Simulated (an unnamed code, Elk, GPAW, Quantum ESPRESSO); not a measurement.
## Equation of state of CuI under PBE

Space group F-43m (No. 216). a = 6.063 Å, b = 6.063 Å, c = 6.063 Å, α = 90.00°, β = 90.00°, γ = 90.00°
| atom | site | symmetry | x | y | z |
| --- | --- | --- | --- | --- | --- |
| I | 4a | -43m | 0.0000 | 0.0000 | 0.0000 |
| Cu | 4c | -43m | 0.2500 | 0.2500 | 0.2500 |

The cell was scaled at fixed shape and fractions and run with the unnamed code, all-electron LAPW, scalar-relativistic; PBE, k mesh 8 × 8 × 8 on the cell of 2 atoms, fermi-dirac occupations of 0.05 eV, no spin polarisation, no spin-orbit coupling. Energies are those that the program minimises, any entropy of the smearing included.

| V (Å³/atom) | energy over the lowest row (meV/atom) |
| --- | --- |
| 26.1879 | 17.821 |
| 26.7451 | ? |
| 27.3023 | 2.596 |
| 27.8595 | 0.000 |
| 28.4167 | 0.234 |
| 28.9738 | 2.967 |
| 29.5310 | 7.910 |

**Question.** Fit the third-order Birch-Murnaghan form, give V0, B0 and B′, and predict the energy left open.

**Answer.** With y = (V0/V)^(2/3), E = E0 + (9 V0 B0/16) [(y - 1)³ B′ + (y - 1)² (6 - 4y)]. Least squares through the rows shown give V0 = 28.0865 Å³/atom, E0 = -0.227 meV, B0 = 38.95 GPa (1 eV/Å³ = 160.218 GPa) and B′ = 5.24, with a largest miss of 0.002 meV. At V = 26.7451 the form with these constants gives 8.395 meV; the run gave 8.396 meV an atom. Other set-ups at this level, from all their volumes (Å³/atom, GPa): unnamed code, unnamed-code PAW (earlier soft set): V0 28.063, B0 39.04; Elk, all-electron APW+lo, large basis: V0 28.085, B0 38.94; GPAW, GPAW PAW data sets (gpaw-data 1.2.1): V0 28.520, B0 38.36; Quantum ESPRESSO, SSSP 1.3 efficiency PBE: V0 28.256, B0 39.49. Measured volume: 27.72 Å³/atom (arxiv:2305.18931), so the fit lies +1.3 % from it. The runs are for a static lattice.

Wall times with 2 atoms in the input: PBE equation of state in the unnamed code (2 runs), 20 s to 2.7 min each on one thread. They ran on various Arm Neoverse and Intel Xeon processors. Each time covers all that its run computed. The hosts were shared, and the unnamed code was a development build. Quantum ESPRESSO was version 7.5.
